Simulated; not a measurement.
Write the native input for the program that does the following.

```
Task                    : single point
Functional              : HSE06 form with a typed share of exact exchange
Potentials or basis     : built-in PAW
Cutoff                  : 420 eV (not typed: the program's choice for these potentials)
k mesh                  : 4 × 4 × 4
Occupations             : fermi-dirac, width 0.05 eV
Spin                    : no spin polarisation
Screening (1/Å)         : 0.1
Share of exact exchange : 0.25
```

Crystal: BiSe.

```
Bi Se
1.0
     0.00000    2.99500    2.99500
     2.99500    0.00000    2.99500
     2.99500    2.99500    0.00000
Bi Se
1 1
Direct
  0.00000 0.00000 0.00000
  0.50000 0.50000 0.50000
```

Measurements of this composition are mostly on another form, of space group No. 164.

One way to write it, as run:

input.yaml

```yaml
crystal:
  lattice:
    - [0.0, 2.995, 2.995]
    - [2.995, 0.0, 2.995]
    - [2.995, 2.995, 0.0]
  atoms:
    - { symbol: Bi, position: [0.0, 0.0, 0.0] }
    - { symbol: Se, position: [0.5, 0.5, 0.5] }
hamiltonian:
  xc: { exchange: pbe, correlation: pbe, exx: { coeff: 0.25, omega: 0.1 } }
  pseudopotentials: { kind: paw }
kpoints:
  mp_grid: { grid: [4, 4, 4] }
scf:
  occupations: { method: fermi_dirac, width: 0.05 }
output:
  forces: true
  stress: true
  eigenvalues: true
  write_density: true
  write_potential: true
  elf: true
  volumetric_format: npy
```

Potentials or basis: built-in PAW.

Run with:

```bash
$ dft run input.yaml --threads 2 --pin off --max-ram 5632MiB --backend cpu --events-out ev --progress --plain --runs-dir out
```

It gave:

```yaml
Pressure: 4.0 GPa
Band_gap_on_the_k_mesh: none (metal or under the smearing width)
```

Caveat: the k mesh is coarse (spacing up to 0.45 Å⁻¹), so the values aren't converged, least of all with exact exchange; spin-orbit coupling is left out, which moves the levels of the heavy elements; the PAW data sets come from PBE, with cores solved anew for the run's functional, which leaves a small shift of forces and pressure; the thresholds are loose for stress.

Run time: 15 s on 2 threads of Intel(R) Xeon(R) Platinum 8259CL CPU @ 2.50GHz (Skylake/Cascade Lake) (shared host), peak memory 0.77 GiB.
